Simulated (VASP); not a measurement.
# ZnSe, surface energy: which settings are enough?

ZnSe, slab, 16 atoms in the cell. PBE; PAW potentials Se, Zn (PBE set). VASP 6.6.1.

Wanted: surface energy, atoms not relaxed within 0.02 J/m²; face levels within 0.04 eV.

Crystal: ZnSe, F-43m; Face: (1 1 0); Starting cell: bulk cell relaxed first with the same functional.

Face levels: vacuum level at each face, counted from the valence top.

The series start from vacuum (Å): 12; k spacing (1/Å): 0.35; Smearing SIGMA (eV): 0.05; Cutoff ENCUT (eV): 360; SCF threshold EDIFF (eV): 1e-6; PREC: Accurate; LREAL: .FALSE.; ALGO: Normal; atomic planes: 4. Each series keeps the choices made before it, and each single choice may use up half of a tolerance. Times cover all steps of a run.

## Vacuum (Å)

| Vacuum (Å) | Surface energy, atoms not relaxed (J/m²) | Face levels, largest deviation (eV) | Time (s) |
|---|---|---|---|
| 5 | 0.642 | 0.094 | 28 |
| 7 | 0.642 | 0.008 | 36 |
| 9 | 0.643 | 0.014 | 41 |
| 12 | 0.643 | 0.001 | 48 |
| 15 | 0.642 | 0.000 | 54 |
| 20 (reference) | 0.642 | 0.000 | 60 |

Chosen: 7, the loosest value from which every tighter one stays within half of the tolerance.

## k spacing (1/Å)

| k spacing (1/Å) | Surface energy, atoms not relaxed (J/m²) | Face levels, largest deviation (eV) | Time (s) |
|---|---|---|---|
| 0.8 | 0.667 | 0.119 | 14 |
| 0.6 | 0.650 | 0.048 | 12 |
| 0.45 | 0.644 | 0.016 | 20 |
| 0.35 | 0.642 | 0.006 | 36 |
| 0.25 | 0.642 | 0.001 | 56 |
| 0.2 (reference) | 0.642 | 0.000 | 69 |

Chosen: 0.45.

## Smearing SIGMA (eV)

| Smearing SIGMA (eV) | Surface energy, atoms not relaxed (J/m²) | Face levels, largest deviation (eV) | Time (s) |
|---|---|---|---|
| 0.2 | 0.644 | 0.000 | 18 |
| 0.1 | 0.644 | 0.000 | 20 |
| 0.05 | 0.644 | 0.000 | 20 |
| 0.02 (reference) | 0.644 | 0.000 | 25 |

Chosen: 0.2.

## Cutoff ENCUT (eV)

| Cutoff ENCUT (eV) | Surface energy, atoms not relaxed (J/m²) | Face levels, largest deviation (eV) | Time (s) |
|---|---|---|---|
| 220 | 0.640 | 0.012 | 14 |
| 280 | 0.644 | 0.000 | 18 |
| 320 | 0.644 | 0.001 | 17 |
| 360 | 0.644 | 0.000 | 18 |
| 410 | 0.644 | 0.001 | 33 |
| 500 (reference) | 0.644 | 0.000 | 35 |

Chosen: 220.

## SCF threshold EDIFF (eV)

| SCF threshold EDIFF (eV) | Surface energy, atoms not relaxed (J/m²) | Face levels, largest deviation (eV) | Time (s) |
|---|---|---|---|
| 0.001 | 0.640 | 0.077 | 9.1 |
| 0.0001 | 0.640 | 0.033 | 9.8 |
| 1e-5 | 0.640 | 0.002 | 8.4 |
| 1e-6 | 0.640 | 0.000 | 14 |
| 1e-7 (reference) | 0.640 | 0.000 | 9.1 |

Chosen: 1e-5.

## PREC

| PREC | Surface energy, atoms not relaxed (J/m²) | Face levels, largest deviation (eV) | Time (s) |
|---|---|---|---|
| Accurate | 0.640 | 0.000 | 8.4 |
| Normal | 0.640 | 0.004 | 6.9 |

Chosen: Accurate; no other choice that stays within half of the tolerance saves 30 % of the time.

## LREAL

| LREAL | Surface energy, atoms not relaxed (J/m²) | Face levels, largest deviation (eV) | Time (s) |
|---|---|---|---|
| .FALSE. | 0.640 | 0.000 | 8.4 |
| Auto | 0.640 | 0.000 | 14 |

Chosen: .FALSE..

## ALGO

| ALGO | Surface energy, atoms not relaxed (J/m²) | Face levels, largest deviation (eV) | Time (s) |
|---|---|---|---|
| Normal | 0.640 | 0.000 | 8.4 |
| Fast | 0.640 | 0.001 | 9.0 |
| All | 0.640 | 0.002 | 12 |

Chosen: Normal.

## Atomic planes

| Atomic planes | Surface energy, atoms not relaxed (J/m²) | Face levels, largest deviation (eV) | Time (s) |
|---|---|---|---|
| 2 | 0.561 | 0.035 | 7.9 |
| 4 | 0.640 | 0.049 | 8.4 |
| 5 | 0.667 | 0.032 | 14 |
| 7 | 0.646 | 0.024 | 17 |
| 8 | 0.645 | 0.008 | 26 |
| 10 (reference) | 0.650 | 0.000 | 39 |

Chosen: 8.

Also changed on the way: k-point spacing in the plane (1/Å): from 0.35 to 0.45.

## All choices together

| Input | Surface energy, atoms not relaxed (J/m²) | Face levels, largest deviation (eV) | Time (s) |
|---|---|---|---|
| chosen settings | 0.645 | 0.005 | 26 |
| reference settings throughout | 0.651 | 0.000 | 882 |

The tolerance is met.

Values of the reference run: Face levels: 5.249, 5.249 eV.

## The input

INCAR.step1:
```
SYSTEM = ZnSe
ALGO = Normal
EDIFF = 1E-5
ENCUT = 220
GGA = PE
ISMEAR = 0
KPAR = 8
LASPH = .TRUE.
LCHARG = .FALSE.
LREAL = .FALSE.
LWAVE = .FALSE.
NELM = 120
PREC = Accurate
SIGMA = 0.2
```

INCAR.step2, as INCAR.step1 but for:
```
- KPAR = 8
+ DIPOL = 0.5 0.5 0.5
+ IDIPOL = 3
+ LDIPOL = .TRUE.
+ LVACPOTAV = .TRUE.
+ LVHAR = .TRUE.
```

KPOINTS.step1:
```
Automatic mesh
0
Gamma
  4 3 26
  0 0 0
```

KPOINTS.step2:
```
Automatic mesh
0
Gamma
  4 3 1
  0 0 0
```

POSCAR.step1:
```
ZnSe
1.0
    4.0544201108      0.0000000000      0.0000000000
    0.0000000000      5.7338159082      0.0000000000
    2.0272100554      2.8669079541      2.0272100554
Se Zn
1 1
Direct
    0.5000000000      0.7500000000      0.0000000000
    0.0000000000      0.0000000000      0.0000000000
```

POSCAR.step2:
```
ZnSe
1.0
    4.0544201108      0.0000000000      0.0000000000
    0.0000000000      5.7338159082      0.0000000000
    0.0000000000      0.0000000000     21.1904703881
Se Zn
8 8
Direct
    0.7500000000      0.0000000000      0.1651685846
    0.2500000000      0.5000000000      0.2608347033
    0.7500000000      0.0000000000      0.3565008219
    0.2500000000      0.5000000000      0.4521669406
    0.7499999999      0.0000000000      0.5478330594
    0.2499999999      0.5000000000      0.6434991781
    0.7499999999      0.0000000000      0.7391652967
    0.2499999999      0.5000000000      0.8348314154
    0.2500000000      0.2500000000      0.1651685846
    0.7500000000      0.7500000000      0.2608347033
    0.2500000000      0.2500000000      0.3565008219
    0.7500000000      0.7500000000      0.4521669406
    0.2499999999      0.2500000000      0.5478330594
    0.7499999999      0.7500000000      0.6434991781
    0.2499999999      0.2500000000      0.7391652967
    0.7499999999      0.7500000000      0.8348314154
```

Commands (each step's output is kept before the next begins):
```
cat potpaw_PBE.64/Se/POTCAR potpaw_PBE.64/Zn/POTCAR > POTCAR
cp INCAR.step1 INCAR
cp KPOINTS.step1 KPOINTS
cp POSCAR.step1 POSCAR
mpirun -np 8 vasp_std > vasp.out
rm WAVECAR CHG
cp INCAR.step2 INCAR
cp KPOINTS.step2 KPOINTS
cp POSCAR.step2 POSCAR
mpirun -np 8 vasp_std > vasp.out
```

Limits: The face is cut as in the bulk; no reconstruction is tried; the program found no field-free region and charge left in the vacuum, so the vacuum level is rough; the atoms keep their starting positions, so the number serves for convergence, not as the relaxed result; band edges are those on the mesh, and even and odd meshes hold different points.

The chosen input took VASP 6.6.1 26 s on 8 cores (Intel Xeon Platinum 8488C (Sapphire Rapids)), a shared host.
